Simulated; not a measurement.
TiAl3:

```
Ti Al
1.0
     3.95567    0.00000    0.00000
     0.00000    3.95567    0.00000
     0.00000    0.00000    3.95567
Ti Al
1 3
Direct
  0.00000 0.00000 0.00000
  0.00000 0.50000 0.50000
  0.50000 0.00000 0.50000
  0.50000 0.50000 0.00000
```

The cell comes from a database or a generator and needn't be the stable form of this composition.

Base run:

| Item | Value |
| --- | --- |
| Program | unnamed code |
| Functional | LDA |
| Potentials or basis | all-electron LAPW, scalar-relativistic |
| Cutoff | 182 eV (chosen from the basis error) |
| Basis error allowed | 0.002 eV/atom |
| k mesh | 7 × 7 × 7 |
| Occupations | fermi-dirac, width 0.05 eV |
| Spin | no spin polarisation |

Its results: pressure -3.8 GPa.

**Question.** The run is repeated on the same cell with these changes: functional from LDA to r2SCAN. What comes out?

**Answer.** Pressure 0.1 GPa.

Wall-clock times with 4 atoms in the input: LDA band structure, 5.9 s; r2SCAN band structure, 7.9 s. They ran on 2 threads of Arm Neoverse V2. This isn't a like-for-like benchmark. The hosts were shared, so the times are rough. The program was a development build.
